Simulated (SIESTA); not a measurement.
Set up this calculation in SIESTA 5.4.2, as an ASE script.

- Task: band structure
- Functional: PBEsol
- Potentials or basis: PseudoDojo 0.4 standard (PBEsol files)
- Basis: DZP (energy shift 0.003 Ry; two zetas on semicore shells)
- Grid cutoff: 800 Ry
- Energy shift: 0.003 Ry
- k mesh: 8 × 8 × 8
- Occupations: fermi-dirac, width 0.05 eV
- Spin: no spin polarisation

LaSe:

```
La Se
1.0
     0.00000    3.03000    3.03000
     3.03000    0.00000    3.03000
     3.03000    3.03000    0.00000
La Se
1 1
Direct
  0.00000 0.00000 0.00000
  0.50000 0.50000 0.50000
```

One way to write it, as run:

run.py

```python
from ase import Atoms
from ase.calculators.siesta import Siesta
from ase.units import Ry, GPa

atoms = Atoms(
    ['La', 'Se'],
    cell=[
        [0.0, 3.03, 3.03],
        [3.03, 0.0, 3.03],
        [3.03, 3.03, 0.0],
    ],
    scaled_positions=[
        [0.0, 0.0, 0.0],
        [0.5, 0.5, 0.5],
    ],
    pbc=True,
)

fdf = {
    'SCFMustConverge': False,
    'OccupationFunction': 'FD',
    'ElectronicTemperature': '0.05 eV',
    'MaxSCFIterations': '120',
    'SCF.Mixer.Method': 'Pulay',
    'SCF.Mixer.Weight': '0.25',
    'SCF.Mixer.History': '8',
    'SCF.DM.Tolerance': '5.0e-05',
    'SCF.H.Tolerance': '1.0e-03 eV',
    'WriteForces': 'true',
    'Charge.Mulliken': 'end',
    'BandLinesScale': 'ReciprocalLatticeVectors',
    'BandLines': ['  1    0.000000   0.000000   0.000000  \\Gamma', ' 12    0.500000   0.000000   0.500000  X', '  6    0.500000   0.250000   0.750000  W', '  4    0.375000   0.375000   0.750000  K', ' 13    0.000000   0.000000   0.000000  \\Gamma', ' 11    0.500000   0.500000   0.500000  L', '  8    0.625000   0.250000   0.625000  U', '  4    0.500000   0.250000   0.750000  W', '  9    0.500000   0.500000   0.500000  L', '  8    0.375000   0.375000   0.750000  K', '  1    0.625000   0.250000   0.625000  U', '  4    0.500000   0.000000   0.500000  X'],
    'PAO.Basis': ['La.1 5', 'n=5 0 2', '  4.181 0.000', 'n=6 0 2', '  9.500 0.000', 'n=5 1 2', '  4.927 0.000', 'n=6 1 1', '  9.500', 'n=5 2 2', '  8.463 0.000', 'Se.2 4', 'n=4 0 2', '  5.129 0.000', 'n=4 1 2', '  6.708 0.000', 'n=3 2 2', '  2.662 0.000', 'n=4 2 1', '  6.708'],
}
calc = Siesta(
    label="LaSe",
    command="siesta < PREFIX.fdf > PREFIX.out",
    pseudo_path="pseudos",
    pseudo_qualifier="",
    xc=('GGA', 'PBEsol'),
    basis_set="DZP",
    mesh_cutoff=800 * Ry,
    energy_shift=0.003 * Ry,
    kpts=[8, 8, 8],
    spin="non-polarized",
    fdf_arguments=fdf,
)
atoms.calc = calc

print(f"energy = {atoms.get_potential_energy():.6f} eV")
free = atoms.get_potential_energy(force_consistent=True)
print(f"free energy = {free:.6f} eV")
print("forces (eV/A):")
print(atoms.get_forces(apply_constraint=False).round(6))
print("stress (GPa, Voigt order, tension positive):", (atoms.get_stress() / GPa).round(4))
```

Potentials or basis: PseudoDojo 0.4 standard (PBEsol files), DZP (energy shift 0.003 Ry; two zetas on semicore shells).

The run is started by

```sh
$ python run.py
```

Results of the run:

The pressure is 1.8 GPa and the band gap on the k mesh is none (metal or under the smearing width).

Caveat: spin-orbit coupling is left out, which moves the levels of the heavy elements; the basis of atomic orbitals isn't converged, which shifts pressures, moduli and gaps.

Run time: 58 s on 1 thread of Arm Neoverse V1, on a shared host, peak memory 0.33 GiB.
